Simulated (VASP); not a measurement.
# BN: binding of layers in the RPA

BN, P6_3/mmc (no. 194), 4 atoms in the cell. PBE, RPA total energies; PAW potentials N_GW, B_GW (PBE set).

## Input

INCAR.step1:
```
SYSTEM = BN
ISMEAR = 0 ; SIGMA = 0.05
EDIFF = 1E-8 ; PREC = Accurate
LASPH = .True. ; LREAL = .False.
LCHARG = .False. ; ENCUT = 500
GGA = PE ; LWAVE = .True.
ALGO = Normal ; KPAR = 8
```

INCAR.step2, as INCAR.step1 but for:
```
- LWAVE = .True.
- ALGO = Normal
+ ALGO = Eigenval
+ NELM = 1
+ LWAVE = .False.
+ PRECFOCK = Fast
+ LHFCALC = .True.
+ AEXX = 1.0
+ ALDAC = 0.0
+ AGGAC = 0.0
```

INCAR.step3:
```
SYSTEM = BN
ISMEAR = 0 ; SIGMA = 0.05
EDIFF = 1E-8 ; PREC = Accurate
LASPH = .True. ; LREAL = .False.
LCHARG = .False. ; ENCUT = 500
GGA = PE ; ALGO = ACFDT
NOMEGA = 8 ; LWAVE = .False.
PRECFOCK = Fast ; ESF_SPLINES = .True.
```

KPOINTS.step1:
```
k-points
0
Gamma
  8 8 3
```

KPOINTS.step3:
```
k-points
0
Gamma
  4 4 2
```

POSCAR.step1:
```
BN
1.0
    2.4982400000      0.0000000000      0.0000000000
   -1.2491200000      2.1635393048      0.0000000000
    0.0000000000      0.0000000000      6.1357000000
N B
2 2
Direct
    0.6666666667      0.3333333333      0.2703725736
    0.3333333333      0.6666666667      0.7703725736
    0.6666666667      0.3333333333      0.7703725736
    0.3333333333      0.6666666667      0.2703725736
```

POSCAR.step4:
```
BN
1.0
    2.4982400000      0.0000000000      0.0000000000
   -1.2491200000      2.1635393048      0.0000000000
    0.0000000000      0.0000000000      6.4357000000
N B
2 2
Direct
    0.6666666667      0.3333333333      0.2577691626
    0.3333333333      0.6666666667      0.7577691626
    0.6666666667      0.3333333333      0.7577691626
    0.3333333333      0.6666666667      0.2577691626
```

POSCAR.step7:
```
BN
1.0
    2.4982400000      0.0000000000      0.0000000000
   -1.2491200000      2.1635393048      0.0000000000
    0.0000000000      0.0000000000      6.7357000000
N B
2 2
Direct
    0.6666666667      0.3333333333      0.2462884333
    0.3333333333      0.6666666667      0.7462884333
    0.6666666667      0.3333333333      0.7462884333
    0.3333333333      0.6666666667      0.2462884333
```

POSCAR.step10:
```
BN
1.0
    2.4982400000      0.0000000000      0.0000000000
   -1.2491200000      2.1635393048      0.0000000000
    0.0000000000      0.0000000000      7.1357000000
N B
2 2
Direct
    0.6666666667      0.3333333333      0.2324824474
    0.3333333333      0.6666666667      0.7324824474
    0.6666666667      0.3333333333      0.7324824474
    0.3333333333      0.6666666667      0.2324824474
```

POSCAR.step13:
```
BN
1.0
    2.4982400000      0.0000000000      0.0000000000
   -1.2491200000      2.1635393048      0.0000000000
    0.0000000000      0.0000000000      7.8357000000
N B
2 2
Direct
    0.6666666667      0.3333333333      0.2117136950
    0.3333333333      0.6666666667      0.7117136950
    0.6666666667      0.3333333333      0.7117136950
    0.3333333333      0.6666666667      0.2117136950
```

POSCAR.step16:
```
BN
1.0
    2.4982400000      0.0000000000      0.0000000000
   -1.2491200000      2.1635393048      0.0000000000
    0.0000000000      0.0000000000      9.0357000000
N B
2 2
Direct
    0.6666666667      0.3333333333      0.1835967330
    0.3333333333      0.6666666667      0.6835967330
    0.6666666667      0.3333333333      0.6835967330
    0.3333333333      0.6666666667      0.1835967330
```

POSCAR.step19:
```
BN
1.0
    2.4982400000      0.0000000000      0.0000000000
   -1.2491200000      2.1635393048      0.0000000000
    0.0000000000      0.0000000000     11.0357000000
N B
2 2
Direct
    0.6666666667      0.3333333333      0.1503234956
    0.3333333333      0.6666666667      0.6503234956
    0.6666666667      0.3333333333      0.6503234956
    0.3333333333      0.6666666667      0.1503234956
```

Commands (each step's output is kept before the next begins):
```
cat potpaw_PBE.64/N_GW/POTCAR potpaw_PBE.64/B_GW/POTCAR > POTCAR
cp INCAR.step1 INCAR
cp KPOINTS.step1 KPOINTS
cp POSCAR.step1 POSCAR
mpirun -np 8 vasp_std > vasp.out
cp INCAR.step2 INCAR
mpirun -np 8 vasp_std > vasp.out
rm WAVECAR CHG
cp INCAR.step3 INCAR
cp KPOINTS.step3 KPOINTS
mpirun -np 8 vasp_std > vasp.out
rm WAVECAR CHG
cp INCAR.step1 INCAR
cp KPOINTS.step1 KPOINTS
cp POSCAR.step4 POSCAR
mpirun -np 8 vasp_std > vasp.out
cp INCAR.step2 INCAR
mpirun -np 8 vasp_std > vasp.out
rm WAVECAR CHG
cp INCAR.step3 INCAR
cp KPOINTS.step3 KPOINTS
mpirun -np 8 vasp_std > vasp.out
rm WAVECAR CHG
cp INCAR.step1 INCAR
cp KPOINTS.step1 KPOINTS
cp POSCAR.step7 POSCAR
mpirun -np 8 vasp_std > vasp.out
cp INCAR.step2 INCAR
mpirun -np 8 vasp_std > vasp.out
rm WAVECAR CHG
cp INCAR.step3 INCAR
cp KPOINTS.step3 KPOINTS
mpirun -np 8 vasp_std > vasp.out
rm WAVECAR CHG
cp INCAR.step1 INCAR
cp KPOINTS.step1 KPOINTS
cp POSCAR.step10 POSCAR
mpirun -np 8 vasp_std > vasp.out
cp INCAR.step2 INCAR
mpirun -np 8 vasp_std > vasp.out
rm WAVECAR CHG
cp INCAR.step3 INCAR
cp KPOINTS.step3 KPOINTS
mpirun -np 8 vasp_std > vasp.out
rm WAVECAR CHG
cp INCAR.step1 INCAR
cp KPOINTS.step1 KPOINTS
cp POSCAR.step13 POSCAR
mpirun -np 8 vasp_std > vasp.out
cp INCAR.step2 INCAR
mpirun -np 8 vasp_std > vasp.out
rm WAVECAR CHG
cp INCAR.step3 INCAR
cp KPOINTS.step3 KPOINTS
mpirun -np 8 vasp_std > vasp.out
rm WAVECAR CHG
cp INCAR.step1 INCAR
cp KPOINTS.step1 KPOINTS
cp POSCAR.step16 POSCAR
mpirun -np 8 vasp_std > vasp.out
cp INCAR.step2 INCAR
mpirun -np 8 vasp_std > vasp.out
rm WAVECAR CHG
cp INCAR.step3 INCAR
cp KPOINTS.step3 KPOINTS
mpirun -np 8 vasp_std > vasp.out
rm WAVECAR CHG
cp INCAR.step1 INCAR
cp KPOINTS.step1 KPOINTS
cp POSCAR.step19 POSCAR
mpirun -np 8 vasp_std > vasp.out
cp INCAR.step2 INCAR
mpirun -np 8 vasp_std > vasp.out
rm WAVECAR CHG
cp INCAR.step3 INCAR
cp KPOINTS.step3 KPOINTS
mpirun -np 8 vasp_std > vasp.out
```

## Result

- RPA: depth below the longest distance (meV/atom): 34
- PBE: depth below the longest distance (meV/atom): 1
- Exact exchange without correlation: depth below the longest distance (meV/atom): 0

Energy from the last point (meV/atom) against distance:

| A, gap between atomic planes | PBE | Exact exchange, no correlation | RPA |
|---|---|---|---|
| 3.068 | 31.8 | 58.7 | -27.3 |
| 3.218 | 18 | 36.8 | -33.9 |
| 3.368 | 9.6 | 22.4 | -33.3 |
| 3.568 | 3.5 | 11.4 | -31.1 |
| 3.918 | -0.4 | 2.8 | -22.1 |
| 4.518 | -1 | -0.3 | -9.6 |
| 5.518 | 0 | 0 | 0 |

Distance at the minimum: RPA 3.3 Å, PBE 4.3 Å.

Limits: The depth is counted from 5.5 Å, where layers still attract each other, so it's less than the full binding energy; the mesh of the correlation step is only 4×4×2.

VASP 6.6.1 took 2971 s on 8 cores (Intel Xeon Platinum 8259CL @ 2.50GHz (Skylake/Cascade Lake)), a shared host.
